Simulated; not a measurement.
## MgS: the effect of target pressure

The system is MgS.

```
CELL_PARAMETERS angstrom
0.00000 2.83312 2.83312
2.83312 0.00000 2.83312
2.83312 2.83312 0.00000
ATOMIC_POSITIONS crystal
S 0.25000 0.25000 0.25000
Mg 0.00000 0.00000 0.00000
```

The cell comes from a database or a generator and needn't be the stable form of this composition.

Alike in all runs:

| Quantity | Value |
| --- | --- |
| Program | unnamed code |
| Task | relaxation of cell and atoms |
| Functional | PBEsol |
| Potentials or basis | built-in PAW |
| Cutoff | 420 eV (not typed: the program's choice for these potentials) |
| k mesh | 8 × 8 × 8 |
| Occupations | fermi-dirac, width 0.05 eV |
| Spin | no spin polarisation |

Each run relaxes the cell or the atoms first.

| target pressure | relaxed volume (Å³/atom) | gap on the mesh (eV) |
| --- | --- | --- |
| 0 GPa | 22.57 | 3.32 |
| 2 GPa | 21.83 | 3.48 |
| 5 GPa | ? | ? |
| 10 GPa | 19.77 | 3.56 |
| 20 GPa | 18.08 | 3.42 |
| 30 GPa | 16.89 | 3.29 |

Question: What does the run with target pressure 5 GPa give?

Answer: Relaxed volume 20.95 Å³/atom; gap on the mesh 3.63 eV.

Worked out: In Murnaghan's law V^(-B') rises as a straight line in P. The other rows fit best with B' = 3.6, V0 = 22.56 Å³/atom and B0 = 59 GPa, which gives 20.95 Å³/atom at 5 GPa, against the run's 20.95. The gap on the mesh follows no smooth curve through the other rows.

Caveats: the plane-wave basis is chosen anew once the cell has moved, so the energies of steps on either side of that aren't comparable; the PAW data sets come from PBE, with cores solved anew for the run's functional, which leaves a small shift of forces and pressure; the volume moved by over 15 % (some runs).

A k mesh can miss the band edges.

Timing: 6 timed runs behind this (PBEsol cell relaxation; inputs of 2 atoms) took 3.4 to 5.3 s of wall time each (median 4.3 s), on 2 threads of Arm Neoverse V2. Launch command: `dft run input.yaml --threads 2 --pin off --max-ram 5632MiB --backend cpu --events-out ev --progress --plain --runs-dir out`. The hosts were shared with other jobs. The program was a development build.
